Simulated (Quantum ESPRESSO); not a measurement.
## NaTiO2 in Quantum ESPRESSO: convergence with k mesh

The system is NaTiO2.

```xyz
4
Lattice="1.5066 0.8698 5.3990 -1.5066 0.8698 5.3990 0.0000 -1.7397 5.3990" Properties=species:S:1:pos:R:3 pbc="T T T"
Ti    0.0000    0.0000    8.0986
Na    0.0000    0.0000    0.0000
O     0.0000    0.0000    3.8257
O     0.0000    0.0000   12.3714
```

The cell comes from a database or a generator and needn't be the stable form of this composition.

```yaml
Program: Quantum ESPRESSO 7.5
Task: single point
Functional: PBEsol
Potentials_or_basis: GBRV 1.5 PBEsol
Cutoff: 612 eV
Density_cutoff: 4898 eV
k_mesh: 2 × 2 × 2
Occupations: gaussian, width 0.05 eV
Spin: no spin polarisation
```

These are the settings of the first run; the series varies k mesh, with any setting tied to it.

Hardware: 1 thread of Arm Neoverse V2, on a shared host.

Problem. The values tried are 2 × 2 × 2, 3 × 3 × 3, 4 × 4 × 4, 6 × 6 × 6, 8 × 8 × 8, 9 × 9 × 9, 10 × 10 × 10, 12 × 12 × 12, 14 × 14 × 14, loosest first. From which on does the energy stay within 1 meV/atom of the tightest run that finished?

Solution. From 8 × 8 × 8 on.

```tsv
k mesh	energy less the tightest run, at zero smearing (meV/atom)	pressure (GPa)	largest force (eV/Å)	SCF cycles	CPU time (s)	peak memory (GiB)
2 × 2 × 2	9.22	-4.39	0.200	9	11	0.16
3 × 3 × 3	-18.92	-3.97	0.017	9	13	0.16
4 × 4 × 4	-11.31	-3.60	0.047	10	23	0.17
6 × 6 × 6	5.68	-3.31	0.118	10	44	0.18
8 × 8 × 8	-0.66	-3.42	0.034	10	82	0.19
9 × 9 × 9	-0.93	-3.41	0.029	10	110	0.2
10 × 10 × 10	0.31	-3.37	0.042	10	140	0.22
12 × 12 × 12	0.76	-3.37	0.049	10	220	0.26
14 × 14 × 14	0.00	-3.40	0.035	9	300	0.31
```

Against the tightest run, the pressure stays within 0.1 GPa from 6 × 6 × 6 on. Not settled before the last step: the largest force (to 0.005 eV/Å). Meshes of other sizes hit other points, so gaps and Fermi surfaces needn't settle smoothly. The tightest run that finished is the yardstick and may itself not be fully converged.

Caveat, for the tightest run too: an odd number of electrons without spin polarisation forces a metal; a magnetic or distorted state may lie lower; semilocal functionals often make such compounds metallic where correlation or magnetic order opens a gap, which also shifts bond lengths.
